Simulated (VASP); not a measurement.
# Born charge from the Berry-phase polarisation: wide smearing, so the filled bands are not separate

Berry phases are defined for full bands that a gap parts from the empty ones.

Each of these inputs has this fault, where another one for the same material works.

| Material | Functional | What happens |
|---|---|---|
| SrO, Fm-3m (no. 225) | PBEsol | the calculation of the macroscopic polarization by means of the Berry-phase expressions (LCALCPOL=.TRUE.) requires your system to be insulating. This does not seem to be the case. VASP will skip this part of your job |
| BN, P6_3/mmc (no. 194) | PBE | the calculation of the macroscopic polarization by means of the Berry-phase expressions (LCALCPOL=.TRUE.) requires your system to be insulating. This does not seem to be the case. VASP will skip this part of your job |
| CaSe, Fm-3m (no. 225) | r2SCAN | the calculation of the macroscopic polarization by means of the Berry-phase expressions (LCALCPOL=.TRUE.) requires your system to be insulating. This does not seem to be the case. VASP will skip this part of your job |
| PbO, P4/nmm (no. 129) | PBE | the calculation of the macroscopic polarization by means of the Berry-phase expressions (LCALCPOL=.TRUE.) requires your system to be insulating. This does not seem to be the case. VASP will skip this part of your job |
| BaTiO₃, P4mm (no. 99) | LDA | the calculation of the macroscopic polarization by means of the Berry-phase expressions (LCALCPOL=.TRUE.) requires your system to be insulating. This does not seem to be the case. VASP will skip this part of your job |
| SiC, F-43m (no. 216) | PBE | the calculation of the macroscopic polarization by means of the Berry-phase expressions (LCALCPOL=.TRUE.) requires your system to be insulating. This does not seem to be the case. VASP will skip this part of your job |
| LiH, Fm-3m (no. 225) | r2SCAN | the calculation of the macroscopic polarization by means of the Berry-phase expressions (LCALCPOL=.TRUE.) requires your system to be insulating. This does not seem to be the case. VASP will skip this part of your job |

The input for SrO that works:

INCAR:
```
ALGO = Normal
DIPOL = 0.127 0.213 0.319
EDIFF = 1E-7
ENCUT = 520
GGA = PS
ISMEAR = 0
KPAR = 1
LASPH = True
LCALCPOL = True
LCHARG = False
LREAL = False
LWAVE = False
NELM = 120
PREC = Accurate
SIGMA = 0.02
```

KPOINTS:
```
Automatic mesh
0
Gamma
  8 8 8
  0 0 0
```

POSCAR.step1:
```
OSr
 1.0000000000000000
     0.0000000000000000    2.5663000000000000    2.5663000000000000
     2.5663000000000000    0.0000000000000000    2.5663000000000000
     2.5663000000000000    2.5663000000000000    0.0000000000000000
 Sr  O
   1   1
Direct
  0.4961033394381016  0.4961033394381016  0.5038966605618984
  0.0000000000000000  0.0000000000000000 -0.0000000000000000
```

POSCAR.step2:
```
OSr
 1.0000000000000000
     0.0000000000000000    2.5663000000000000    2.5663000000000000
     2.5663000000000000    0.0000000000000000    2.5663000000000000
     2.5663000000000000    2.5663000000000000    0.0000000000000000
 Sr  O
   1   1
Direct
  0.5038966605618984  0.5038966605618984  0.4961033394381015
  0.0000000000000000  0.0000000000000000 -0.0000000000000000
```

Commands (each step's output is kept before the next begins):
```
cat potpaw_PBE.64/Sr_sv/POTCAR potpaw_PBE.64/O/POTCAR > POTCAR
cp POSCAR.step1 POSCAR
mpirun -np 2 vasp_std > vasp.out
rm WAVECAR CHG
cp POSCAR.step2 POSCAR
mpirun -np 2 vasp_std > vasp.out
```

Changes against the working input:
```
(all steps)
- ISMEAR = 0
- SIGMA = 0.02
+ ISMEAR = -1
+ SIGMA = 1.0
```

Cost: 21 timed runs behind this (inputs of 2 to 5 atoms; 7 unconverged or failed) lasted 32 s to 4.6 h of wall time each (median 13 min), on 2 to 4 MPI ranks of various AMD EPYC and Intel Xeon processors. Among them: r2SCAN relaxation (2 runs, 2 atoms), 17 to 25 min each on 2 MPI ranks; PBEsol relaxation (2 atoms), 23 min on 2 MPI ranks; PBE relaxation (2 atoms), 35 min on 2 MPI ranks; PBE+D3(BJ) relaxation (2 runs, 4 atoms), 2.4 to 4.2 h each on 4 MPI ranks; LDA relaxation (5 atoms), 4.6 h on 4 MPI ranks. Each time covers all that its run computed. The hosts were shared with other jobs.
